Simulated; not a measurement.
## NaHO: reading a single point

```
O H Na
1.0
     3.39649    0.00000    0.00000
     0.00000    3.49803    0.00000
     1.29513    0.00000    5.80496
O H Na
2 2 2
Direct
  0.16400 0.25000 0.23600
  0.83600 0.75000 0.76400
  0.07300 0.25000 0.38900
  0.92700 0.75000 0.61100
  0.32000 0.25000 0.82100
  0.68000 0.75000 0.17900
```

Single point with PBE, no spin polarisation. Cutoff 420 eV, PAW datasets, 8×7×5 Γ-centred k mesh, fermi-dirac filling (width 0.0264 eV).

Task: What is the character of the valence top and the conduction bottom?

Result: Within 0.7 eV of the edges, the states project mainly on O p (97 %) below the gap and on Na s (55 %), O s (18 %) and H s (13 %) above it.

Task: What is the band gap?

Result: The gap is 2.98 eV, indirect (the least direct gap found is 3.06 eV).

Task: How is the charge shared?

Result: Bader charges in e: Na +0.86, H +0.51, O -1.37. In the mean Na gives up most and O takes most.

Task: Where is the largest force?

Result: The largest is on O1 (and as large on other atoms): 4.80 eV/Å, components (0.59, 0.00, -4.76). It makes 180° with the line to a nearest neighbour, H3 at 0.90 Å, pointing away from it.

Task: What does the stress say?

Result: The pressure is 5.5 GPa (compression positive), so with the atoms held at these fractions the cell would first expand; the forces are large, so a full relaxation may end otherwise. The principal stresses -1.7, 0.2, 18.1 GPa differ, so its shape would change too.

Task: Is it stable against the elements?

Result: -1.26 eV an atom against the elements' usual phases (free molecules for gases, crystals otherwise, with no correction for O₂ or N₂), so it is bound against them; other compounds may still compete. Relaxing would lower it.

Origin: a database entry at a rescaled volume. Caveats: forces this large suggest misplaced atoms in the database entry; atoms or cell far from equilibrium.

Time and hardware: the run behind this (6 atoms in its input) took 67 s of wall time on one thread (processor not recorded). The program was a development build.
